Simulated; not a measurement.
## Calculated O-17 NMR of the central transition for VOF3

Cell: a Materials Project structure (computed, not necessarily an observed phase), atoms as given.

Space group P2_1/c (No. 14); a = 4.9756, b = 12.4539, c = 4.9089 Å, β = 94.45°.

```csv
site,Wyckoff,site symmetry,x,y,z
V,4e,1,0.9621,0.8406,0.2117
O,4e,1,0.8194,0.4221,0.3881
F9,4e,1,0.8571,0.2066,0.4525
F11,4e,1,0.7407,0.6919,0.4070
F12,4e,1,0.7310,0.9246,0.3606
```

One atom of each set is listed.

All values are calculated (DFT, PBE, plane waves and PAW, scalar-relativistic, 420 eV cutoff, Γ-centred 5×2×5 k-points, Fermi–Dirac smearing 0.02 eV), not measured.

O-17 has I = 5/2 and Q = -25.58 mb (Pyykkö 2018); at 16.4 T its Larmor frequency is ν₀ = 94.7 MHz. Only the quadrupole interaction is simulated: positions count from each site's isotropic chemical shift, and J coupling is left out, as are shift anisotropy and dipolar coupling, which fast spinning averages.

(1) Simulate the second-order pattern (fast magic-angle spinning, Gaussian broadening 0.02 kHz) of site O (1 V at 1.59 Å).

## Answers

(1) The calculation gives C_Q = 1.41 MHz and η = 0.40, so ν_Q = 0.212 MHz and the centre of gravity lies at -1.41 ppm (-0.134 kHz).

offset (kHz), height and a bar:
```
  -0.3415          0 
  -0.3304          3 #
  -0.3193          7 ##
  -0.3082          9 ###
  -0.2971         10 ###
  -0.2860         10 ###
  -0.2749         10 ###
  -0.2638         11 ###
  -0.2526         16 #####
  -0.2415         28 ########
  -0.2304         38 ###########
  -0.2193         43 #############
  -0.2082         49 ###############
  -0.1971         62 ###################
  -0.1860         87 ##########################
  -0.1749         98 #############################
  -0.1638         84 #########################
  -0.1527         75 ######################
  -0.1416         72 ######################
  -0.1304         72 ######################
  -0.1193         75 ######################
  -0.1082         83 #########################
  -0.0971         97 #############################
  -0.0860        100 ##############################
  -0.0749         84 #########################
  -0.0638         71 #####################
  -0.0527         63 ###################
  -0.0416         57 #################
  -0.0305         50 ###############
  -0.0194         33 ##########
  -0.0082         10 ###
   0.0029          1
```

At O V_zz points along its bond to V (within 3°).

The largest force is 1.6 eV/Å, so the atoms aren't at the calculated equilibrium and relaxing them would move these values.

The run behind this (20 atoms in its input) took 78 s of wall time on one thread of Arm Neoverse V2. The command was `dft run input.yaml --threads 1 --pin off --max-ram 2560MiB --backend cpu --events-out ev --progress --plain --runs-dir out`. The host was shared, so the time is rough. The program was a development build.
